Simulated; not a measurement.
# Li3SbS4: Field gradients at the nuclei

The cell is a Materials Project structure (computed, not necessarily an observed phase), taken as it stands.

```
Li Sb S
1.0
     7.96028    0.00000    0.00000
     0.00000    6.84946    0.00000
     0.00000    0.00000    6.41357
Li Sb S
6 2 8
Cartesian
  0.0000 1.0699 3.2291
  1.9507 2.2268 6.3910
  2.0295 4.6227 3.1842
  3.9801 5.7796 0.0223
  5.9308 4.6227 3.1842
  6.0096 2.2268 6.3910
  0.0000 5.6602 6.3836
  3.9801 1.1893 3.1768
  0.0000 1.0168 0.7642
  0.0000 5.6177 4.0339
  1.9216 4.5548 0.7414
  2.0585 2.2946 3.9482
  3.9801 1.2317 0.8271
  3.9801 5.8327 3.9710
  5.9018 2.2946 3.9482
  6.0386 4.5548 0.7414
```

Atoms are numbered from 1 in the order listed; like atoms form one site, named after its first atom.

Computed with an electronic-structure code: DFT, r2SCAN, plane waves and PAW, scalar-relativistic, 500 eV cutoff, Γ-centred 4×4×5 k-points, Fermi–Dirac smearing 0.02 eV.

Conventions: |V_zz| ≥ |V_yy| ≥ |V_xx|, η = (V_xx − V_yy)/V_zz, C_Q = eQV_zz/h. Directions are in the Cartesian axes of the cell vectors above, for the atom listed; none is given where the gradient is under 0.02 or η is above 0.95.

Task: What field gradients does the calculation give at each kind of site?

Result: 

```
site  first atom                          first shell  V_zz (10²¹ V/m²)     η  direction of V_zz (x, y, z)
 Li1           1                   4 S at 2.44–2.50 Å             0.043  0.53               0.00 0.79 0.61
 Li2           2                   4 S at 2.41–2.45 Å            -0.032  0.49              0.32 0.80 -0.50
  Sb           7                   4 S at 2.34–2.35 Å              0.75  0.16              0.00 -0.51 0.86
  S9           9  1 Sb at 2.34 Å, 3 Li at 2.43–2.47 Å              20.4  0.08               0.00 0.94 0.35
 S10          10  1 Sb at 2.35 Å, 3 Li at 2.41–2.44 Å              20.4  0.05               0.00 0.03 1.00
 S11          11  1 Sb at 2.35 Å, 3 Li at 2.45–2.50 Å              20.2  0.02              0.82 -0.47 0.33
```

At S9 and S11 V_zz points along its shortest bond, to Sb (within 1°) in each case. At S10 V_zz points along its one bond to Sb (within 1°).

Without spin–orbit coupling (the program notes it for Sb) the gradients can shift by some per cent, and by up to a factor of two, as the program warns. With these PAW files V_zz is typically within 2 to 3 % of all-electron values, but misses above 10 % occur on Sb.

The run took 2.8 min of wall time (2.8 min of CPU time) and 1.2 GiB at its peak, on 1 thread of Arm Neoverse V1 (aarch64; 8 cores open to the job, memory cap 2.5 GiB, no GPU), a shared host with a load of 0.4 a core.
